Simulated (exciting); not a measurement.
An input for exciting sodium (MnV):

input.xml

```xml
<input>
  <title>MnV</title>
  <structure speciespath="./" tshift="false">
    <crystal scale="1.88972612463">
      <basevect>2.900000000000 0.000000000000 0.000000000000</basevect>
      <basevect>0.000000000000 2.900000000000 0.000000000000</basevect>
      <basevect>0.000000000000 0.000000000000 2.900000000000</basevect>
    </crystal>
    <species speciesfile="Mn.xml" rmt="2">
      <atom coord="0.000000000000 0.000000000000 0.000000000000" bfcmt="0 0 -8"/>
    </species>
    <species speciesfile="V.xml" rmt="2">
      <atom coord="0.500000000000 0.500000000000 0.500000000000" bfcmt="0 0 8"/>
    </species>
  </structure>
  <groundstate do="fromscratch" ngridk="9 9 9" rgkmax="3" gmaxvr="14" lmaxapw="10" lmaxmat="10" lmaxvr="8" xctype="LDA_PZ" stype="Gaussian" swidth="0.00499791" nempty="28" ValenceRelativity="iora*" epsengy="1e-05" epspot="1e-05" maxscl="50" tforce="true" outputlevel="normal">
    <spin reducebf="0.5"/>
  </groundstate>
</input>
```

Potentials or basis: all-electron LAPW+lo, shipped species files, valence relativity iora*.

The run is started by

```console
$ OMP_NUM_THREADS=1 exciting_smp
```

Task: How does this run end?

Result: The run stopped without a result. It printed:

Output:

```text
Error(init0): requested spin-polarised run with spin-unpolarised
 exchange-correlation functional
```

Run time: the LDA-PZ single point behind this (2 atoms in its input) lasted 0.02 s of wall time on one thread of Intel Xeon Platinum 8375C (Ice Lake). The host was shared with other jobs, which can slow a run.
